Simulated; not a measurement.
# EuP: fixed spin moment

Does EuP want a moment, and how stiff is it? The total moment is held at a row of values. Methods of the runs shown: LAPW. Companion runs by PAW are cited.

Method: DFT, PBE, all-electron LAPW, scalar-relativistic.

1 further run of the same task is left out (it didn't finish).

**1. The system as given**

It takes space group Fm-3m (No. 225, cubic). The conventional cell has a = 5.916 Å, b = 5.916 Å, c = 5.916 Å, α = 90.00°, β = 90.00°, γ = 90.00°. Eu (site symmetry m-3m) has 6 P at 2.96 Å as nearest neighbours. P (site symmetry m-3m) has 6 Eu at 2.96 Å as nearest neighbours.

Coordinates:

```xyz
2
Lattice="0.0000 2.9581 2.9581 2.9581 0.0000 2.9581 2.9581 2.9581 0.0000" Properties=species:S:1:pos:R:3 pbc="T T T"
Eu    0.0000    0.0000    0.0000
P     2.9581    2.9581    2.9581
```

Atoms are numbered in the order of the input: Eu1, P2.

**2. Free moments, LAPW**

Input file input.yaml:

```yaml
crystal:
  lattice:
    - [0.0, 2.9580733393, 2.9580733393]
    - [2.9580733393, 0.0, 2.9580733393]
    - [2.9580733393, 2.9580733393, 0.0]
  atoms:
    - { symbol: Eu, position: [0.0, 0.0, 0.0], spin: 6.4 }
    - { symbol: P, position: [0.5, 0.5, 0.5], spin: -0.2 }
magnetization:
  spin_polarized: true
kpoints:
  mp_grid: { grid: [8, 8, 8] }
scf:
  occupations: { method: fermi_dirac, width: 0.05 }
hamiltonian:
  xc: pbe
  pseudopotentials: { kind: all_electron, lapw: { basis_error: 0.0005 } }
output:
  forces: true
  stress: true
  eigenvalues: false
  populations: true
  dos: { projected: true, de: 0.1, e_range: [-8, 5] }
```

Command:

```console
$ dft run input.yaml --threads 1 --pin off --max-ram 3072MiB --backend cpu --events-out ev --progress --plain --runs-dir out
```

Log, shortened:

```text
Warning: where an SCF of this run starts from atoms to list the orders of its open shells, Eu (site 0, from 0) starts with 7.00 μB on its 4f shell, in the place of the 6.40 μB that the deck gives it: an open f shell starts with all that it can hold by Hund's first rule. To start from [...]
settings of this run that can trade accuracy for cost: output.eigenvalues: false. Do not mix this run's numbers with those of runs without the same settings; the input reference describes each key
Eu: projections on atomic orbitals take those of the free atom 1s2 2s2 2p6 3s2 3p6 3d10 4s2 4p6 4d10 4f7 5s2 5p6 5d0 6s2, of charge +0.00 (hamiltonian.pseudopotentials.projection_atoms)
P: projections on atomic orbitals take those of the free atom 1s2 2s2 2p6 3s2 3p3, of charge +0.00 (hamiltonian.pseudopotentials.projection_atoms)
LAPW: plane waves up to 7.635 Å⁻¹, error target 5.0e-4 eV per atom; small_component_spin mean_spin; P in spheres of 1.183 Å, 13 of its electrons in bands, Dirac shells []; Eu in spheres of 1.775 Å, 33 of its electrons in bands, Dirac shells []
[...]
Pseudopotentials: kind: all_electron
Pseudopotential: Eu, LAPW, valence charge 33, Koelling and Harmon's equation, gaussian nucleus
Pseudopotential: P, LAPW, valence charge 13, Koelling and Harmon's equation, gaussian nucleus
Functional definition: PBE
[...]
Crystal: 2 atoms, lattice volume = 51.767 Å³
Basis set: ecut = 222.0694040653182 eV, 387 PW (Γ), exchange–correlation at level 2
Bands: 32, of which v1, the nominal top of the filled ones, is band 23 counted from 1 (22 counted from 0)
[...]
spin=Collinear: Kerker preconditioning applied to the charge; magnetization (m = ρ↑ − ρ↓) channel mixes plain (no charge-response kernel on spin).
[...]
the basis was enlarged: its passes take 3.8 MiB over the memory plan, 2 of 2 planned eigensolver slots
[...]
SCF iter  13: F=-304382.601806 eV  HF=-304382.601806 eV  |F-HF|=4.97e-8  |Δ(HF+E_count)|=   5.70e-9  Δρ=2.03e-6 (↑2.03e-6 ↓1.09e-6)  dr2=7.84e-9  dr2_m=4.30e-10  M=6.227 μB ∫|m|=6.768 μB  ethr=5.40e-12 (applied; sched 4.26e-12)  ⟨swp⟩=3.0  Hψ=5465  notcnv=0
[...]
SCF converged after 13 iterations
Magnetization: 6.2273 μB (26.1136 up, 19.8864 down)
Absolute magnetization: 6.7685 μB (∫|ρ↑−ρ↓|)
Spin contamination: 0.2469 ħ² per cell (⟨S²⟩ above its minimum at these occupations)
Per-site moments (μB) at R_I (Å): [(6.471920799911587, 1.7747834752723324), (-0.19976963524415048, 1.1832898199489397)]
Free energy (F): -304382.601806 eV
[...]
E sigma→0 (E₀):  -304382.585246 eV
Entropy (-TS):   -0.033120 eV (-16.560 meV/atom)
Fermi energy:    10.772252 eV
[...]
--- Forces (eV/Å), atoms counted from 1 ---
  atom   1  Eu     0.00000000    -0.00000000    -0.00000000
  atom   2  P      0.00000000    -0.00000000     0.00000000
[...]
--- Stress (GPa, compression-positive) ---
       -1.412729       0.000000       0.000000
        0.000000      -1.412729       0.000000
        0.000000       0.000000      -1.412729
  P = ⅓ Tr σ = -1.4127 GPa (-14.127 kbar)
--- Band table (eV; the first three rows and the last of 58) ---
[...]
--- Löwdin populations: 2 sites ---
  site symbol       q [e]    m [muB]
     0     Eu     62.7676     6.5518
     1      P     15.1962    -0.3395
  spilling = 0.000464 (of n_electrons = 78.000000)
settings of this run that can trade accuracy for cost: output.eigenvalues: false. Do not mix this run's numbers with those of runs without the same settings; the input reference describes each key
```

It took 32 s on 1 thread of Arm Neoverse V2, shared host; peak memory 0.47 GiB.

In short: total moment 6.23 μB; site moments Eu1 6.47, P2 -0.20 μB; pressure -1.41 GPa; no gap.

**3. No spin polarisation, LAPW**

input.yaml: that of step 2 with these lines changed.

```diff
@@ -6,6 +6,4 @@
   atoms:
-    - { symbol: Eu, position: [0.0, 0.0, 0.0], spin: 6.4 }
-    - { symbol: P, position: [0.5, 0.5, 0.5], spin: -0.2 }
-magnetization:
-  spin_polarized: true
+    - { symbol: Eu, position: [0.0, 0.0, 0.0] }
+    - { symbol: P, position: [0.5, 0.5, 0.5] }
 kpoints:
```

Command:

```console
$ dft run input.yaml --threads 1 --pin off --max-ram 3072MiB --backend cpu --events-out ev --progress --plain --runs-dir out
```

Log, shortened:

```text
settings of this run that can trade accuracy for cost: output.eigenvalues: false. Do not mix this run's numbers with those of runs without the same settings; the input reference describes each key
Eu: projections on atomic orbitals take those of the free atom 1s2 2s2 2p6 3s2 3p6 3d10 4s2 4p6 4d10 4f7 5s2 5p6 5d0 6s2, of charge +0.00 (hamiltonian.pseudopotentials.projection_atoms)
P: projections on atomic orbitals take those of the free atom 1s2 2s2 2p6 3s2 3p3, of charge +0.00 (hamiltonian.pseudopotentials.projection_atoms)
LAPW: plane waves up to 7.635 Å⁻¹, error target 5.0e-4 eV per atom; small_component_spin mean_spin; P in spheres of 1.183 Å, 13 of its electrons in bands, Dirac shells []; Eu in spheres of 1.775 Å, 33 of its electrons in bands, Dirac shells []
band count auto-derived: 30 (N_el = 46.0; filled up to band 23; 28 by the electrons, moments and atoms)
[...]
SCF converged after 11 iterations
Free energy (F): -304376.069838 eV
[...]
E sigma→0 (E₀):  -304375.946017 eV
Entropy (-TS):   -0.247642 eV (-123.821 meV/atom)
Fermi energy:    11.244279 eV
[...]
--- Forces (eV/Å), atoms counted from 1 ---
  atom   1  Eu     0.00000000    -0.00000000    -0.00000000
  atom   2  P      0.00000000     0.00000000     0.00000000
[...]
--- Stress (GPa, compression-positive) ---
       -5.565322       0.000000       0.000000
        0.000000      -5.565322      -0.000000
        0.000000      -0.000000      -5.565322
  P = ⅓ Tr σ = -5.5653 GPa (-55.653 kbar)
--- Band table (eV; the first three rows and the last of 29) ---
[...]
--- Löwdin populations: 2 sites ---
  site symbol       q [e]
     0     Eu     62.7800
     1      P     15.1865
  spilling = 0.000430 (of n_electrons = 78.000000)
settings of this run that can trade accuracy for cost: output.eigenvalues: false. Do not mix this run's numbers with those of runs without the same settings; the input reference describes each key
```

It took 64 s on 1 thread of Arm Neoverse V2, shared host; peak memory 0.37 GiB.

In short: pressure -5.57 GPa; no gap.

**4. Total moment held at 0 μB, LAPW**

input.yaml: that of step 3 with these lines changed.

```diff
@@ -8,2 +8,6 @@
     - { symbol: P, position: [0.5, 0.5, 0.5] }
+magnetization:
+  spin_polarized: true
+  initial_magnetization: 0.0
+  spin_locking: { lock_magnetization: hard }
 kpoints:
@@ -19,3 +23 @@
   eigenvalues: false
-  populations: true
-  dos: { projected: true, de: 0.1, e_range: [-8, 5] }
```

Command:

```console
$ dft run input.yaml --threads 1 --pin off --max-ram 3072MiB --backend cpu --events-out ev --progress --plain --runs-dir out
```

Log, shortened:

```text
settings of this run that can trade accuracy for cost: output.eigenvalues: false. Do not mix this run's numbers with those of runs without the same settings; the input reference describes each key
LAPW: plane waves up to 7.635 Å⁻¹, error target 5.0e-4 eV per atom; small_component_spin mean_spin; P in spheres of 1.183 Å, 13 of its electrons in bands, Dirac shells []; Eu in spheres of 1.775 Å, 33 of its electrons in bands, Dirac shells []
band count auto-derived: 30 (N_el = 46.0; filled up to band 23; 28 by the electrons, moments and atoms)
[...]
[... 4 set-up lines as earlier in the session ...]
[...]
Crystal: 2 atoms, lattice volume = 51.767 Å³
[...]
Spin contamination: 2.9557 ħ² per cell (⟨S²⟩ above its minimum at these occupations)
Per-site moments (μB) at R_I (Å): [(-0.21548686879955525, 1.7747834752723324), (0.13907865484769744, 1.1832898199489397)]
Free energy (F): -304378.347183 eV
[...]
E sigma→0 (E₀):  -304378.325611 eV
Entropy (-TS):   -0.043144 eV (-21.572 meV/atom)
Fermi energy:    11.018358 (↑ 11.352994, ↓ 10.888577) eV
[...]
--- Forces (eV/Å), atoms counted from 1 ---
  atom   1  Eu     0.00000000    -0.00000000     0.00000000
  atom   2  P      0.00000000    -0.00000000     0.00000000
[...]
--- Stress (GPa, compression-positive) ---
       -3.595121       0.000000       0.000000
        0.000000      -3.595121      -0.000000
        0.000000      -0.000000      -3.595121
  P = ⅓ Tr σ = -3.5951 GPa (-35.951 kbar)
--- Band table (eV; the first three rows and the last of 58) ---
[...]
settings of this run that can trade accuracy for cost: output.eigenvalues: false. Do not mix this run's numbers with those of runs without the same settings; the input reference describes each key
```

Wall time 2.6 min (1 thread of Arm Neoverse V2, shared host); peak memory 0.48 GiB.

Result: total moment 0.00 μB; site moments Eu1 -0.22, P2 0.14 μB; pressure -3.60 GPa; no gap.

**5. Total moment held at 4.17 μB, LAPW**

input.yaml: that of step 4 with these lines changed.

```diff
@@ -6,7 +6,7 @@
   atoms:
-    - { symbol: Eu, position: [0.0, 0.0, 0.0] }
-    - { symbol: P, position: [0.5, 0.5, 0.5] }
+    - { symbol: Eu, position: [0.0, 0.0, 0.0], spin: 4.296 }
+    - { symbol: P, position: [0.5, 0.5, 0.5], spin: -0.126 }
 magnetization:
   spin_polarized: true
-  initial_magnetization: 0.0
+  initial_magnetization: 4.17
   spin_locking: { lock_magnetization: hard }
```

Command:

```console
$ dft run input.yaml --threads 1 --pin off --max-ram 3072MiB --backend cpu --events-out ev --progress --plain --runs-dir out
```

Log, shortened:

```text
Warning: where an SCF of this run starts from atoms to list the orders of its open shells, Eu (site 0, from 0) starts with 7.00 μB on its 4f shell, in the place of the 4.30 μB that the deck gives it: an open f shell starts with all that it can hold by Hund's first rule. To start from [...]
settings of this run that can trade accuracy for cost: output.eigenvalues: false. Do not mix this run's numbers with those of runs without the same settings; the input reference describes each key
LAPW: plane waves up to 7.635 Å⁻¹, error target 5.0e-4 eV per atom; small_component_spin mean_spin; P in spheres of 1.183 Å, 13 of its electrons in bands, Dirac shells []; Eu in spheres of 1.775 Å, 33 of its electrons in bands, Dirac shells []
[...]
[... 4 set-up lines as earlier in the session ...]
[...]
Magnetization: 4.1700 μB (25.0850 up, 20.9150 down)
Absolute magnetization: 5.3117 μB (∫|ρ↑−ρ↓|)
Spin contamination: 1.3074 ħ² per cell (⟨S²⟩ above its minimum at these occupations)
Per-site moments (μB) at R_I (Å): [(4.644567658276888, 1.7747834752723324), (-0.29574143951734033, 1.1832898199489397)]
Free energy (F): -304380.367264 eV
[...]
E sigma→0 (E₀):  -304380.346302 eV
Entropy (-TS):   -0.041924 eV (-20.962 meV/atom)
Fermi energy:    11.517042 (↑ 10.617497, ↓ 12.416588) eV
[...]
--- Forces (eV/Å), atoms counted from 1 ---
  atom   1  Eu     0.00000000     0.00000000     0.00000000
  atom   2  P      0.00000000     0.00000000     0.00000000
[...]
--- Stress (GPa, compression-positive) ---
       -2.741468       0.000000       0.000000
        0.000000      -2.877611       0.036375
        0.000000       0.036375      -2.877447
  P = ⅓ Tr σ = -2.8322 GPa (-28.322 kbar)
settings of this run that can trade accuracy for cost: output.eigenvalues: false. Do not mix this run's numbers with those of runs without the same settings; the input reference describes each key
```

Wall time 30 min (1 thread of Arm Neoverse V2, shared host); peak memory 1.7 GiB.

Read from it: total moment 4.17 μB; site moments Eu1 4.64, P2 -0.30 μB; pressure -2.83 GPa.

**6. Total moment held at 5.6 μB, LAPW**

input.yaml: that of step 5 with these lines changed.

```diff
@@ -6,7 +6,7 @@
   atoms:
-    - { symbol: Eu, position: [0.0, 0.0, 0.0], spin: 4.296 }
-    - { symbol: P, position: [0.5, 0.5, 0.5], spin: -0.126 }
+    - { symbol: Eu, position: [0.0, 0.0, 0.0], spin: 5.769 }
+    - { symbol: P, position: [0.5, 0.5, 0.5], spin: -0.169 }
 magnetization:
   spin_polarized: true
-  initial_magnetization: 4.17
+  initial_magnetization: 5.6
   spin_locking: { lock_magnetization: hard }
```

Command:

```console
$ dft run input.yaml --threads 1 --pin off --max-ram 3072MiB --backend cpu --events-out ev --progress --plain --runs-dir out
```

Log, shortened:

```text
Warning: where an SCF of this run starts from atoms to list the orders of its open shells, Eu (site 0, from 0) starts with 7.00 μB on its 4f shell, in the place of the 5.77 μB that the deck gives it: an open f shell starts with all that it can hold by Hund's first rule. To start from [...]
settings of this run that can trade accuracy for cost: output.eigenvalues: false. Do not mix this run's numbers with those of runs without the same settings; the input reference describes each key
LAPW: plane waves up to 7.635 Å⁻¹, error target 5.0e-4 eV per atom; small_component_spin mean_spin; P in spheres of 1.183 Å, 13 of its electrons in bands, Dirac shells []; Eu in spheres of 1.775 Å, 33 of its electrons in bands, Dirac shells []
[...]
[... 4 set-up lines as earlier in the session ...]
[...]
Magnetization: 5.6000 μB (25.8000 up, 20.2000 down)
Absolute magnetization: 6.9559 μB (∫|ρ↑−ρ↓|)
Spin contamination: 0.7040 ħ² per cell (⟨S²⟩ above its minimum at these occupations)
Per-site moments (μB) at R_I (Å): [(6.219353907870644, 1.7747834752723324), (-0.3750530314211966, 1.1832898199489397)]
Free energy (F): -304382.202710 eV
[...]
E sigma→0 (E₀):  -304382.187451 eV
Entropy (-TS):   -0.030519 eV (-15.259 meV/atom)
Fermi energy:    11.749345 (↑ 10.528637, ↓ 12.970053) eV
[...]
--- Forces (eV/Å), atoms counted from 1 ---
  atom   1  Eu     0.00000000    -0.00000000     0.00000000
  atom   2  P      0.00000000    -0.00000000    -0.00000000
[...]
--- Stress (GPa, compression-positive) ---
       -2.430375      -0.000000      -0.000000
       -0.000000      -2.430375       0.000000
       -0.000000       0.000000      -2.430375
  P = ⅓ Tr σ = -2.4304 GPa (-24.304 kbar)
settings of this run that can trade accuracy for cost: output.eigenvalues: false. Do not mix this run's numbers with those of runs without the same settings; the input reference describes each key
```

Wall time 30 s (1 thread of Arm Neoverse V2, shared host); peak memory 0.47 GiB.

In short: total moment 5.60 μB; site moments Eu1 6.22, P2 -0.38 μB; pressure -2.43 GPa.

**7. Total moment held at 6.85 μB, LAPW**

input.yaml: that of step 6 with these lines changed.

```diff
@@ -6,7 +6,7 @@
   atoms:
-    - { symbol: Eu, position: [0.0, 0.0, 0.0], spin: 5.769 }
-    - { symbol: P, position: [0.5, 0.5, 0.5], spin: -0.169 }
+    - { symbol: Eu, position: [0.0, 0.0, 0.0], spin: 7.057 }
+    - { symbol: P, position: [0.5, 0.5, 0.5], spin: -0.207 }
 magnetization:
   spin_polarized: true
-  initial_magnetization: 5.6
+  initial_magnetization: 6.85
   spin_locking: { lock_magnetization: hard }
```

Command:

```console
$ dft run input.yaml --threads 1 --pin off --max-ram 3072MiB --backend cpu --events-out ev --progress --plain --runs-dir out
```

Log, shortened:

```text
settings of this run that can trade accuracy for cost: output.eigenvalues: false. Do not mix this run's numbers with those of runs without the same settings; the input reference describes each key
LAPW: plane waves up to 7.635 Å⁻¹, error target 5.0e-4 eV per atom; small_component_spin mean_spin; P in spheres of 1.183 Å, 13 of its electrons in bands, Dirac shells []; Eu in spheres of 1.775 Å, 33 of its electrons in bands, Dirac shells []
[...]
[... 4 set-up lines as earlier in the session ...]
[...]
Crystal: 2 atoms, lattice volume = 51.767 Å³
Basis set: ecut = 222.0694040653182 eV, 387 PW (Γ), exchange–correlation at level 2
[...]
Magnetization: 6.8500 μB (26.4250 up, 19.5750 down)
Absolute magnetization: 6.8503 μB (∫|ρ↑−ρ↓|)
Spin contamination: 0.0257 ħ² per cell (⟨S²⟩ above its minimum at these occupations)
Per-site moments (μB) at R_I (Å): [(6.6615983059178205, 1.7747834752723324), (0.06410576774691279, 1.1832898199489397)]
Free energy (F): -304382.503584 eV
[...]
E sigma→0 (E₀):  -304382.485766 eV
Entropy (-TS):   -0.035637 eV (-17.819 meV/atom)
Fermi energy:    10.813570 (↑ 11.142169, ↓ 10.484972) eV
[...]
--- Forces (eV/Å), atoms counted from 1 ---
  atom   1  Eu     0.00000000    -0.00000000     0.00000000
  atom   2  P      0.00000000    -0.00000000     0.00000000
[...]
--- Stress (GPa, compression-positive) ---
       -0.677238       0.000000       0.000000
        0.000000      -0.677238      -0.000000
        0.000000      -0.000000      -0.677238
  P = ⅓ Tr σ = -0.6772 GPa (-6.772 kbar)
settings of this run that can trade accuracy for cost: output.eigenvalues: false. Do not mix this run's numbers with those of runs without the same settings; the input reference describes each key
```

Wall time 27 s (1 thread of Arm Neoverse V2, shared host); peak memory 0.47 GiB.

In short: total moment 6.85 μB; site moments Eu1 6.66, P2 0.06 μB; pressure -0.68 GPa.

**8. Total moment held at 9.34 μB, LAPW**

input.yaml: that of step 7 with these lines changed.

```diff
@@ -6,7 +6,7 @@
   atoms:
-    - { symbol: Eu, position: [0.0, 0.0, 0.0], spin: 7.057 }
-    - { symbol: P, position: [0.5, 0.5, 0.5], spin: -0.207 }
+    - { symbol: Eu, position: [0.0, 0.0, 0.0], spin: 9.622 }
+    - { symbol: P, position: [0.5, 0.5, 0.5], spin: -0.282 }
 magnetization:
   spin_polarized: true
-  initial_magnetization: 6.85
+  initial_magnetization: 9.34
   spin_locking: { lock_magnetization: hard }
```

Command:

```console
$ dft run input.yaml --threads 1 --pin off --max-ram 3072MiB --backend cpu --events-out ev --progress --plain --runs-dir out
```

Log, shortened:

```text
Warning: where an SCF of this run starts from atoms to list the orders of its open shells, Eu (site 0, from 0) starts with 7.00 μB on its 4f shell, in the place of the 9.62 μB that the deck gives it: its open shells can hold no more by Hund's first rule. To start from spheres of the given [...]
settings of this run that can trade accuracy for cost: output.eigenvalues: false. Do not mix this run's numbers with those of runs without the same settings; the input reference describes each key
LAPW: plane waves up to 7.635 Å⁻¹, error target 5.0e-4 eV per atom; small_component_spin mean_spin; P in spheres of 1.183 Å, 13 of its electrons in bands, Dirac shells []; Eu in spheres of 1.775 Å, 33 of its electrons in bands, Dirac shells []
[...]
[... 4 set-up lines as earlier in the session ...]
[...]
Magnetization: 9.3400 μB (27.6700 up, 18.3300 down)
Absolute magnetization: 9.3401 μB (∫|ρ↑−ρ↓|)
Spin contamination: 0.0032 ħ² per cell (⟨S²⟩ above its minimum at these occupations)
Per-site moments (μB) at R_I (Å): [(7.60856379683878, 1.7747834752723324), (0.8636804792941053, 1.1832898199489397)]
Free energy (F): -304379.601421 eV
[...]
E sigma→0 (E₀):  -304379.585802 eV
Entropy (-TS):   -0.031238 eV (-15.619 meV/atom)
Fermi energy:    12.018454 (↑ 13.901707, ↓ 10.135201) eV
[...]
--- Forces (eV/Å), atoms counted from 1 ---
  atom   1  Eu     0.00000000    -0.00000000     0.00000000
  atom   2  P      0.00000000    -0.00000000     0.00000000
[...]
--- Stress (GPa, compression-positive) ---
        3.624088       0.000000       0.000000
        0.000000       3.624088       0.000000
        0.000000       0.000000       3.624088
  P = ⅓ Tr σ = 3.6241 GPa (36.241 kbar)
settings of this run that can trade accuracy for cost: output.eigenvalues: false. Do not mix this run's numbers with those of runs without the same settings; the input reference describes each key
```

It took 28 s on 1 thread of Arm Neoverse V2, shared host; peak memory 0.47 GiB.

Read from it: total moment 9.34 μB; site moments Eu1 7.61, P2 0.86 μB; pressure 3.62 GPa.

(Continued in part 2 of 2.)
